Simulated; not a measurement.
**EuGePd with kpoints.mp_grid.grid, scf.occupations.method, scf.occupations.width changed**

Level of theory: PBEsol, collinear spin, scalar-relativistic; plane waves to 420 eV (PAW set soft_2), k-mesh 6×6×6. These are the settings of the reference run.

Cell:

```cif
data_structure
_symmetry_space_group_name_H-M 'P 1'
_symmetry_Int_Tables_number 1
_cell_length_a 5.9926
_cell_length_b 5.8090
_cell_length_c 7.9549
_cell_angle_alpha 90.000
_cell_angle_beta 115.854
_cell_angle_gamma 90.000
_cell_volume 249.20
loop_
_atom_site_label
_atom_site_type_symbol
_atom_site_fract_x
_atom_site_fract_y
_atom_site_fract_z
_atom_site_occupancy
Eu1 Eu 0.79487 0.86440 0.12336 1
Eu2 Eu 0.20513 0.36440 0.37664 1
Eu3 Eu 0.20513 0.13560 0.87664 1
Eu4 Eu 0.79487 0.63560 0.62336 1
Ge1 Ge 0.21707 0.86026 0.54087 1
Ge2 Ge 0.78293 0.36026 0.95913 1
Ge3 Ge 0.78293 0.13974 0.45913 1
Ge4 Ge 0.21707 0.63974 0.04087 1
Pd1 Pd 0.39743 0.89723 0.31068 1
Pd2 Pd 0.60257 0.39723 0.18932 1
Pd3 Pd 0.60257 0.10277 0.68932 1
Pd4 Pd 0.39743 0.60277 0.81068 1
```

The reference run of this cell is solved again as a single point with these keys changed:

| key | reference run | changed run |
| --- | --- | --- |
| kpoints.mp_grid.grid | [6, 6, 6] | [4, 4, 4] |
| scf.occupations.method | gaussian | methfessel_paxton |
| scf.occupations.width | 0.05 | 0.001 |

Task: How does the changed run end?

Result: 

```
                                    quantity  reference run  changed run
energy, changed less reference (meV an atom)              0          0.6
                              pressure (GPa)            0.0          0.0
                        largest force (eV/Å)           0.00         0.01
                        gap on the mesh (eV)           0.00         0.00
                     moment of the cell (μB)          27.53        27.59
```

The results hardly move, so these settings together matter little here. It took 21 iterations.

Caveats: the reference run: 4f shell without a U, which puts 4f levels too near the Fermi level; the reference run: open f or d shells may hold a state above the lowest; a single point, atoms not relaxed again.

Timing: of two timed runs behind this (inputs of 12 atoms), the shorter needed 38 s of wall time and the longer 11 min, on 8 threads of Arm Neoverse V2. Of these: PBEsol cell relaxation, 11 min. Launch command: `dft run input.yaml --threads 8 --pin off --max-ram 14336MiB --backend cpu --events-out ev --progress --plain --runs-dir out`. The hosts were shared with other jobs. The program was a development build.
